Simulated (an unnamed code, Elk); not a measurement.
## Code against code: ZrN (Fm-3m)

```xyz
2
Lattice="0.0000 2.3000 2.3000 2.3000 0.0000 2.3000 2.3000 2.3000 0.0000" Properties=species:S:1:pos:R:3 pbc="T T T"
Zr    2.3000    2.3000    2.3000
N     0.0000    0.0000    0.0000
```

Cell and positions are as listed in the database, not relaxed. Both programs use LDA, scalar-relativistic bands, a 10×10×10 mesh for the density and a 16×16×16 mesh for the levels. Elk 11.2.3 with local patches: APW+lo, RKmax 7.5, extra and conduction local orbitals on the fine mesh. The unnamed code: LAPW with a basis error target of 1 meV/atom.

Q: How do the interband spectra along x compare, as means of ε₂ over windows of 3 eV (independent particles; Gaussian lines of σ = 0.15 eV in the unnamed code, Lorentzian lines of half width 0.11 eV in Elk)?

A: 

| window (eV) | Elk | unnamed code | unnamed code/Elk |
| --- | --- | --- | --- |
| 3 to 6 | 4.62 | 4.62 | 1.00 |
| 6 to 9 | 8.25 | 8.49 | 1.03 |
| 9 to 12 | 4.42 | 4.47 | 1.01 |
| 12 to 15 | 1.10 | 1.03 | 0.94 |
| 15 to 18 | 1.54 | 1.55 | 1.01 |
| 18 to 21 | 1.02 | 1.02 | 1.00 |
| 21 to 24 | 0.51 | 0.49 | 0.97 |

Lorentzian tails move some weight between windows, most of all next to a gap or a strong peak.

Q: And the Drude plasma energy along x?

A: Elk's sum at the mesh points (smearing 0.11 eV) gives 8.12 eV, the unnamed code's at the mesh points (smearing 0.027 eV) 9.08 eV, and a sum over the unnamed code's slopes with each state quadratic over its cell 8.58 eV. Sums at mesh points hang on mesh and smearing, so their spread is mostly sampling and not basis.

Caveats: cell far from its zero-pressure volume under this functional; the listed cell is idealised, measured hot or off later refinements; these sums move with the mesh, by several per cent and more for small sheets.

Wall times with 2 atoms in the input: LDA band structure in the unnamed code, 65 s on one thread of Arm Neoverse V1. The hosts were shared, so the times are rough. The unnamed code was a development build.
